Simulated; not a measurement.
One run on MnRh (P4/mmm): total moment held at 1.13 μB

The calculation used DFT, PBE, all-electron LAPW, scalar-relativistic.

Command: `dft run input.yaml --threads 1 --pin off --max-ram 3072MiB --backend cpu --events-out ev --progress --plain --runs-dir out`

```yaml
crystal:
  lattice:
    - [2.7789296501, 0.0, 0.0]
    - [0.0, 2.7789296501, 0.0]
    - [0.0, 0.0, 3.56]
  atoms:
    - { symbol: Mn, position: [0.0, 0.0, 0.0], spin: 1.13 }
    - { symbol: Rh, position: [0.5, 0.5, 0.5] }
magnetization:
  spin_polarized: true
  initial_magnetization: 1.13
  spin_locking: { lock_magnetization: hard }
kpoints:
  mp_grid: { grid: [12, 12, 9] }
scf:
  occupations: { method: fermi_dirac, width: 0.05 }
  lower_state_search: "off"
hamiltonian:
  xc: pbe
  pseudopotentials: { kind: all_electron, lapw: { basis_error: 0.001 } }
output:
  forces: true
  stress: true
  eigenvalues: false
```

Log:

```
settings of this run that can trade accuracy for cost: output.eigenvalues: false. Do not mix this run's numbers with those of runs without the same settings; the input reference describes each key
LAPW: plane waves up to 8.471 Å⁻¹, error target 1.0e-3 eV per atom; small_component_spin mean_spin; Mn in spheres of 1.299 Å, 15 of its electrons in bands, Dirac shells []; Rh in spheres of 1.352 Å, 27 of its electrons in bands, Dirac shells [] (how accurate: hamiltonian.pseudopotentials.lapw.basis_error, Limitations)
Engine: dft
Pseudopotentials: kind: all_electron
Pseudopotential: Mn, LAPW, valence charge 15, lapw/all_electron/scalar/gaussian/Mn, Koelling and Harmon's equation, gaussian nucleus
Pseudopotential: Rh, LAPW, valence charge 27, lapw/all_electron/scalar/gaussian/Rh, Koelling and Harmon's equation, gaussian nucleus
Functional definition: PBE
  parameter kappa = 0.804
  parameter beta = 0.06672455060314922
  exchange = pbe_x(kappa = kappa, mu = beta*pi^2/3)
  correlation = pbe_c(beta = beta)
Crystal: 2 atoms, lattice volume = 27.492 Å³
Basis set: ecut = 273.3761595432307 eV, 285 PW (Γ), exchange–correlation at level 2
Bands: 26, of which v1, the nominal top of the filled ones, is band 21 counted from 1 (20 counted from 0)
Symmetry: 16 space group operations
Space group: P4/mmm (ITA 123), of the structure as read, at distance tolerance 3.0e-5 Å
Magnetic group: BNS 123.339 (UNI 999), of the structure as read, at distance tolerance 3.0e-5 Å
k-points: 140 of 1296
Non-local potential: Mn, projectors of the file, none
Non-local potential: Rh, projectors of the file, none
Initial density: superposition of atomic densities (chi_scale 0.1, normalization cell)
Starting moments: Σ|m| = 1.13 μB on 1 of 2 sites
Initial wavefunctions: plane waves of lowest kinetic energy (no species holds an atomic orbital)
Functional: x = pbe(κ = 0.804, μ = 0.2195149727645171), c = pbe(β = 0.06672455060314922)
iter 1 solved again at ethr=2.97e-2 eV; its pass at ethr=1.00e-1 eV (dr2=1.25e1 eV) is discarded
SCF iter   1: F=—  HF=-161717.506172 eV  |F-HF|=—  |Δ(HF+E_count)|=         —  Δρ=7.83e-2 (↑7.37e-2 ↓7.83e-2)  dr2=1.25e1  dr2_m=2.32e-3  M=1.130 μB ∫|m|=1.157 μB  β_m=0.30  ethr=2.97e-2  ⟨swp⟩=2.0  Hψ=47635  notcnv=0
preconditioner: auto → Kerker (q_TF=auto, 2.928 Å⁻¹)  [metal: Δε(μ)=0.002 eV  Ē_g=5.753 eV  σ=0.050 eV  W_gap=0.01  n_scr=14 (ndim 8)  ℏωp=28.3 eV  f_vac=0.000  D(μ)=3.74/eV (n_scr^D=56)]
spin=Collinear: Kerker preconditioning applied to the charge; magnetization (m = ρ↑ − ρ↓) channel mixes plain (no charge-response kernel on spin).
[...]
Absolute magnetization: 1.6268 μB (∫|ρ↑−ρ↓|)
Spin contamination: 0.1598 ħ² per cell (⟨S²⟩ above its minimum at these occupations)
Per-site moments (μB) at R_I (Å): [(1.3610690476744125, 1.2991169557538818), (-0.21729738638956064, 1.3522270035624693)]
Free energy (F): -161715.301404 eV
Harris-Foulkes:  -161715.301404 eV  (|F-HF|=2.91e-11)
Internal energy: -161715.279806 eV  (E = F + TS)
E sigma→0 (E₀):  -161715.290605 eV
Entropy (-TS):   -0.021599 eV (-10.799 meV/atom)
Fermi energy:    20.018870 (↑ 19.859415, ↓ 20.178325) eV
--- Per-component energies (eV) ---
  E_band       = -3052.200333
  E_kinetic    = 167539.589107
  E_xc         = -5201.724459
  E_electrostatic = -324053.144454  (all electrons and nuclei)
  E_smearing   = -0.021599  (= −TS)
  E_closure    = 0.000000  (closes the sum)
  E_atoms      = -161698.762906  (free atoms, spherical and without spin; not in F)
  Σ components = -161715.301404   (vs F -161715.301404, Δ=0.00e0)
  Basis errors (estimates in eV, not in F): energy 2.5e-4 per atom: plane waves 2.0e-4 (1.0e-4 summed), levels above the bands 1.4e-66, relativity 3.4e-8, radial functions 4.5e-5, core shells 2.6e-7; eigenvalues (radial functions only) 1.6e-6; not estimated: angular momenta, meshes, grids; target (lapw.basis_error) 1.0e-3; muffin-tin radii Mn 1.299 Å, Rh 1.352 Å
--- Forces (eV/Å), atoms counted from 1 ---
  atom   1  Mn    -0.00000000     0.00000000     0.00000000
  atom   2  Rh    -0.00000000    -0.00000000    -0.00000000
  max |Σ_I F_I| component: 2.22e-30 eV/Å
--- Stress (GPa, compression-positive) ---
      -21.541403      -0.000000       0.000000
       -0.000000     -21.541403      -0.000000
        0.000000      -0.000000      -6.201722
  P = ⅓ Tr σ = -16.4282 GPa (-164.282 kbar)
settings of this run that can trade accuracy for cost: output.eigenvalues: false. Do not mix this run's numbers with those of runs without the same settings; the input reference describes each key
```

Site moments (μB): Mn1 1.36, Rh2 -0.22. Cell moment 1.13 μB.

The magnetic group in the log treats spin as a scalar label, without spin–orbit coupling.

The runs typed with the search for lower states off end where their start leads. These are results for the start and cell typed. The real compound can order otherwise, in a larger cell, or not at all, since semilocal functionals at zero temperature often overstate magnetism.

It took 110 s on 1 thread of Arm Neoverse V2, with other jobs on the host, peak memory 0.76 GiB.
